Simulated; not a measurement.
**Telling polymorphs of Y2MgSe4 apart by Mg-25**

Computed with an electronic-structure code: DFT, r2SCAN, plane waves and PAW, scalar-relativistic, 500 eV cutoff. Q(Mg-25) = 199.4 mb, I = 5/2. The cells come from the Materials Project (computed, not necessarily observed phases), with the atoms as given. Forces reach 0.2 eV/Å in them. Spin–orbit coupling is left out.

Q: A calculated Mg-25 parameter set reads: no gradient. Which structure does it belong to?
A. I-42d, 14 atoms in the cell run; Mg site: 4 Se at 2.74 Å; also 4 Se at 3.31 Å
B. Fd-3m, 14 atoms in the cell run; Mg site: 4 Se at 2.61 Å

A: B. Y2MgSe4 in Fd-3m gives no gradient; there Mg has 4 Se at 2.61 Å. Y2MgSe4 in I-42d gives |C_Q| = 9.38 MHz, η = 0.00; there Mg has 4 Se at 2.74 Å; also 4 Se at 3.31 Å.

Time and hardware: of two timed runs behind this (inputs of 14 atoms), the shorter took 67 s of wall time and the longer 2.8 min, on one thread of Arm Neoverse V2. The hosts were shared, so the times are rough. The program was a development build.
